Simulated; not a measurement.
Input for the program (plane-wave DFT, PAW):

```yaml
crystal:
  lattice:
    - [-2.2923722232, 2.2923722232, 5.5762634644]
    - [2.2923722232, -2.2923722232, 5.5762634644]
    - [2.2923722232, 2.2923722232, -5.5762634644]
  atoms:
    - { symbol: Hg, position: [0.1258907637, 0.1258907637, 0.0] }
    - { symbol: Hg, position: [0.8741092363, 0.8741092363, 0.0] }
    - { symbol: Br, position: [0.3758015077, 0.3758015077, 0.0] }
    - { symbol: Br, position: [0.6241984923, 0.6241984923, 0.0] }
basis:
  ecutwfc: 420
kpoints:
  mp_grid: { grid: [12, 12, 12] }
hamiltonian:
  xc: pbe
scf:
  occupations: { method: gaussian, width: 0.02 }
output:
  forces: true
  stress: true
  eigenvalues: true
```

Launched with
```bash
dft run input.yaml --threads 1 --pin off --max-ram 1331MiB --backend cpu --events-out ev --progress --plain --runs-dir out
```

Method: DFT PBE, scalar-relativistic, plane waves, PAW.

Abridged output:

```
Pseudopotentials: kind: paw
Pseudopotential: Hg, paw, valence charge 20, recommended cutoff 420 eV (normal)
Pseudopotential: Br, paw, valence charge 7, recommended cutoff 420 eV (normal)
Functional definition: PBE
Crystal: 4 atoms, lattice volume = 117.212 Å³
Basis set: ecut = 420 eV, 2323 PW (Γ), exchange–correlation on 90×90×90 points (8 copies of the dense FFT grid, shifted against one another)
Bands: 33, of which v1, the nominal top of the filled ones, is band 27 counted from 1 (26 counted from 0)
Symmetry: 16 space group operations
Space group: I4/mmm (ITA 139), of the structure as read, at distance tolerance 4.9e-5 Å
k-points: 163 of 1728
Initial density: superposition of atomic densities (neutral atoms: chi_scale 0, normalization atom), corrected by the library's trained network
Initial wavefunctions: pseudopotential atomic-orbital guess
Functional: x = pbe(κ = 0.804, μ = 0.21951497), c = pbe(β = 0.06672455)
SCF iter   1: F=—  HF=-33194.301856 eV  |F-HF|=—  |Δ(HF+E_count)|=         —  Δρ=1.01e-3  dr2=1.37e-3  ethr=1.77e-3  ⟨swp⟩=7.5  Hψ=23917  notcnv=0  defer=1
SCF iter   2: F=—  HF=-33194.303616 eV  |F-HF|=—  |Δ(HF+E_count)|=   1.76e-3  Δρ=5.07e-4  dr2=2.52e-4  ethr=2.53e-6  ⟨swp⟩=3.6  Hψ=13993  notcnv=0  defer=224
SCF iter   3: F=—  HF=-33194.303758 eV  |F-HF|=—  |Δ(HF+E_count)|=   1.43e-4  Δρ=1.71e-4  dr2=2.69e-5  ethr=4.66e-7  ⟨swp⟩=2.0  Hψ=7914  notcnv=0  defer=71
automatic band count: iteration 3 solves 32 bands in place of 33: the levels show a gap, and the empty bands left out lie too high to hold charge; the band table lists the bands solved (type scf.n_extra_bands for more)
SCF iter   4: F=—  HF=-33194.303695 eV  |F-HF|=—  |Δ(HF+E_count)|=   6.37e-5  Δρ=4.62e-5  dr2=2.40e-6  ethr=4.99e-8  ⟨swp⟩=2.0  Hψ=7834  notcnv=0  defer=71
SCF iter   5: F=-33194.303698 eV  HF=-33194.303698 eV  |F-HF|=1.27e-7  |Δ(HF+E_count)|=   2.92e-6  Δρ=8.53e-6  dr2=7.02e-8  ethr=4.45e-9  ⟨swp⟩=2.0  Hψ=8224  notcnv=0  defer=71
SCF iter   6: F=-33194.303698 eV  HF=-33194.303698 eV  |F-HF|=3.07e-9  |Δ(HF+E_count)|=   1.43e-7  Δρ=2.62e-6  dr2=7.87e-9  ethr=1.30e-10  ⟨swp⟩=5.2  Hψ=22737  notcnv=0
SCF 1 converged in 6 iterations: F = -33194.303698 eV  dr2 = 7.87e-9
SCF converged after 6 iterations
Free energy (F): -33194.303698 eV
Harris-Foulkes:  -33194.303698 eV  (|F-HF|=3.07e-9)
Internal energy: -33194.303667 eV  (E = F + TS)
E sigma→0 (E₀):  -33194.303683 eV
Entropy (-TS):   -0.000030 eV (-0.008 meV/atom)
Fermi energy:    7.058341 eV
--- Per-component energies (eV) ---
  E_band       = -1033.517950
  E_kinetic    = 1472.628008
  E_local      = -7236.763888  (includes V_loc(G=0)·N_el)
  E_nonlocal   = 287.811763
  E_hartree    = 3040.023840
  E_xc         = -967.077201
  E_vxc        = -728.069583  (∫ρ·V_xc dr)
  E_paw        = -24384.129724  (= ΣΔE_a)
  E_vpaw       = -909.180889  (= ΣTr[D̂ρ^β])
  E_aug_tail   = 0.001804  (compensation charges beyond the density's cutoff)
  E_ewald      = -5406.798270
  E_smearing   = -0.000030  (= −TS)
--- Forces (eV/Å), atoms counted from 1 ---
  atom   1  Hg     0.00000000     0.00000000    -0.38676076
  atom   2  Hg     0.00000000     0.00000000     0.38676076
  atom   3  Br     0.00000000     0.00000000    -1.74337874
  atom   4  Br     0.00000000     0.00000000     1.74337874
--- Stress (GPa, compression-positive) ---
        2.354453       0.000000       0.000000
        0.000000       2.354453       0.000000
        0.000000       0.000000      -0.685766
  P = ⅓ Tr σ = 1.3410 GPa (13.410 kbar)
--- Band table (eV; the first three rows and the last of 163) ---
  k-point 0: bands = ["-106.7668", "-106.7649", "-55.3055", "-55.2505", "-55.2049", "-55.2049", "-55.2006", "-55.2006", "-8.1237", "-7.0617", "0.1803", "1.0232", "1.0232", "1.3171", "1.3229", "1.3739", "1.4978", "1.5335", "1.5335", "1.8177", "2.3021", "3.8977", "4.4961", "4.4961", "4.8188", "4.8512", "4.8512", "8.7387", "11.8616", "13.3280", "13.3280", "13.9787"]
  k-point 1: bands = ["-106.7668", "-106.7649", "-55.3055", "-55.2505", "-55.2049", "-55.2049", "-55.2006", "-55.2006", "-8.1100", "-7.0603", "0.1770", "0.9899", "1.0180", "1.2936", "1.3301", "1.3753", "1.4333", "1.5345", "1.5746", "1.7942", "2.3107", "3.5410", "4.3601", "4.4673", "4.8100", "5.0936", "5.4614", "8.8089", "11.6324", "12.7784", "12.9059", "13.7408"]
  k-point 2: bands = ["-106.7668", "-106.7649", "-55.3055", "-55.2505", "-55.2050", "-55.2049", "-55.2006", "-55.2005", "-8.0743", "-7.0585", "0.1700", "0.9203", "1.0056", "1.2397", "1.3474", "1.3506", "1.3817", "1.5370", "1.6140", "1.7562", "2.3033", "3.3171", "4.0859", "4.3817", "4.6938", "5.8763", "6.0274", "9.0283", "10.9191", "12.1797", "12.5150", "13.3864"]
  k-point 162: bands = ["-106.7668", "-106.7649", "-55.3054", "-55.2507", "-55.2050", "-55.2050", "-55.2004", "-55.2004", "-7.9648", "-7.2631", "0.1287", "0.9433", "0.9433", "1.2465", "1.3891", "1.4244", "1.4510", "1.5452", "1.7049", "1.7049", "2.8903", "3.9637", "3.9637", "4.0603", "4.5843", "5.3303", "5.3303", "8.6024", "12.0762", "13.0348", "13.5125", "13.5125"]
```

The calculation finished and met its thresholds.

Spin–orbit coupling is left out, which can shift energies with elements as heavy as these. The smearing is narrow for a metal on this mesh.

Timing: the PBE single point behind this (4 atoms in its input) needed 57 s of wall time on one thread (processor not recorded). The program was a development build.
